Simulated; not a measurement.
# One structure, 3 elements: CsCl, CsBr, CsI

Plane-wave DFT with scalar-relativistic PAW potentials, cutoff 420 eV, Γ-centred meshes chosen by cell and gap, Gaussian smearing with energies taken to zero width. Every cell was relaxed (cell and atoms) in a run of its own, within the symmetry of its start. Functional: LDA.

All members share space group Pm-3m and the same sites; only the element on one set of sites changes (Cl, Br, I). Members needn't be the stable form of their composition. Energies over the elements, where given, are against the elements' standard states in the same functional (H₂, N₂, O₂ and halogens uncorrected, Hg as a solid). The first member:

Space group Pm-3m (No. 221). a = 3.969 Å, b = 3.969 Å, c = 3.969 Å, α = 90.00°, β = 90.00°, γ = 90.00°
```
atom site symmetry x y z
  Cs    1a m-3m  0.0000  0.0000  0.0000
  Cl    1b m-3m  0.5000  0.5000  0.5000
```

```tsv
compound	V (Å³/atom)	a (Å)	gap on mesh (eV)	energy over elements (eV/atom)
CsCl	31.27	3.969	4.99	-2.174
CsI	42.64	4.402	3.80	-1.589
```

Problem. Predict the member with Br.

Solution. V (Å³/atom) 35.45, a (Å) 4.139, gap on mesh (eV) 4.53, energy over elements (eV/atom) -1.837. Interpolating linearly in period between Cl and I would give 36.96 Å³/atom (4.2 % too large) and a gap of 4.40 eV, with -1.882 eV/atom over the elements. Over the whole series the volume grows at each step down the group; the gap narrows; binding against the elements weakens. The p levels of the anion rise down the group and lift the valence band, the usual cause of such narrowing. Less electronegative, larger anions gain less from charge transfer and lattice energy, in line with the weaker binding.

Spin-orbit coupling is left out, which matters for the bands of heavy elements.

Timing: 7 timed runs behind this took 0.91 to 6.1 s of wall time each (median 4.9 s), on 1 to 4 threads of various AMD EPYC, Arm Neoverse and Intel Xeon processors (where recorded). Some hosts were shared with other jobs. The program was a development build.
